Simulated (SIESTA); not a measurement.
The system is TaAl3.

```
CELL_PARAMETERS angstrom
-1.92060 1.92060 4.27010
1.92060 -1.92060 4.27010
1.92060 1.92060 -4.27010
ATOMIC_POSITIONS crystal
Ta 0.50000 0.50000 0.00000
Al 0.25000 0.75000 0.50000
Al 0.75000 0.25000 0.50000
Al 0.00000 0.00000 0.00000
```

```yaml
Program: SIESTA 5.4.2
Task: single point
Functional: PBEsol
Potentials_or_basis: PseudoDojo 0.4 standard (PBEsol files)
Basis: DZP (energy shift 0.003 Ry; two zetas on semicore shells)
Grid_cutoff: 800 Ry
Energy_shift: 0.003 Ry
k_mesh: 10 × 10 × 10
Occupations: fermi-dirac, width 0.05 eV
Spin: no spin polarisation
```

On this cell: pressure -1.4 GPa; largest force under 0.003 eV/Å; band gap on the k mesh none (metal or under the smearing width).

The same run follows on a disturbed copy (atoms moved at random, drawn with an rms of 0.05 Å):

```
CELL_PARAMETERS angstrom
-1.92060 1.92060 4.27010
1.92060 -1.92060 4.27010
1.92060 1.92060 -4.27010
ATOMIC_POSITIONS crystal
Ta 0.49611 0.48527 0.99469
Al 0.25362 0.74723 0.50287
Al 0.74485 0.26540 0.51479
Al 0.98607 0.99450 0.99078
```

Task: What changes?

Result: The energy (extrapolated to zero smearing) moves by +13.6 meV/atom; pressure -1.1 GPa; largest force 0.744 eV/Å; band gap on the k mesh none (metal or under the smearing width).

Forces in eV/Å, atoms in the order of the input:
```
Ta   0.510 -0.393  0.372
Al   0.303 -0.222 -0.322
Al  -0.658  0.178 -0.213
Al  -0.155  0.437  0.163
```

Stress tensor (GPa, compression positive):
```
-0.94 -0.26  0.62
-0.26 -0.96  0.21
 0.62  0.21 -1.25
```

Caveats: short orbitals over semicore shells can move pressures by several GPa; the basis of atomic orbitals isn't converged, which shifts pressures, moduli and gaps.

Time and hardware: of two timed runs behind this (PBEsol single point; inputs of 4 atoms), the shorter needed 3.7 min of wall time and the longer 3.9 min, on one thread of Intel Xeon 6975P-C (Granite Rapids). Launch command: `siesta < TaAl3.fdf > TaAl3.out 2>&1`. The hosts were shared, so the times are rough.
